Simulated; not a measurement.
**Point defect: C interstitial in InP**

Computed with DFT PBE, scalar-relativistic, plane waves, PAW. Run with 420 eV cutoff, 2×2×2 k-mesh, shifted by half a step, Gaussian smearing of 0.02 eV, collinear spin in charge +1, +3 alone.

Host crystal, relaxed:

```
CELL_PARAMETERS angstrom
0.00000 2.97989 2.97989
2.97989 0.00000 2.97989
2.97989 2.97989 0.00000
ATOMIC_POSITIONS crystal
In 0.00000 0.00000 0.00000
P 0.25000 0.25000 0.25000
```

Supercell of 32 atoms, rows in host cell vectors: 3 -1 -1; -1 3 -1; -1 -1 3. Atoms relax at the host's cell, keeping the symmetry that the supercell leaves at the site. The cell is small, so energies carry finite-size errors of tenths of an eV. The host's Kohn–Sham gap is 0.44 eV. Atoms are taken from and returned to the elements' standard states. Charged cells are corrected for image charges with the computed static dielectric tensor (mean 15.1) and aligned with the host's potential at far atoms (alignment terms reach 0.35 eV; the program doubts the alignment in some charges, where it is up to 0.35 eV). No band-filling term is added, and the Fermi level counts from the host's valence band top.

Defect: C interstitial at (0.500, 0.500, 0.500) of the host cell.

Problem. What is the formation energy of the neutral defect?

Solution. 5.99 eV.

Problem. Does the neutral defect carry a moment, and how do its surroundings relax?

Solution. The neutral run had no spin polarisation, so a moment wasn't tested. The nearest neighbours before are 4 P at 2.58 Å, 6 In at 2.98 Å; after relaxation the atoms near the site are 4 P at 2.02 Å; the largest move is 0.56 Å.

Problem. Charges +3, +2, +1, 0 were computed. Which is stable where in the gap?

Solution. Among the charges computed the stable one is +3 at the valence band top, changing to +2 at 0.12 eV, changing to +1 at 0.29 eV. In charge 0 the extra carrier would gain by moving to a band edge of the host, so it isn't bound in the gap. In charge +3, +1, 0 the cell has partly filled bands: a level of the defect may be part filled, the carrier may sit in the host's bands, or levels may cross between the k points, so transitions that involve it are doubtful. Without the alignment that the program doubts, the level (+3/+2) would lie at -0.22 eV, outside the gap, so these runs don't decide whether the defect changes charge there. Other sites of the defect weren't tried. Levels between neighbouring charges: (+3/+2) 0.12 eV, (+2/+1) 0.29 eV, (+1/0) 0.66 eV.

Cost: 8 of the runs behind this took 2.5 s to 4.3 min of wall time each (median 53 s), on 1 to 4 threads of Arm Neoverse V2 (where recorded). For example: PBE single point (32 atoms), 11 s on 4 threads; PBE relaxation (4 runs, 33 atoms), 74 s to 4.3 min each on 4 threads. Launch command of the longest: `dft run input.yaml --threads 4 --pin off --max-ram 6144MiB --backend cpu --events-out ev --progress --plain --runs-dir out`. The times give a sense of scale, and aren't a controlled comparison. Some machines were shared, and the program was a development build.
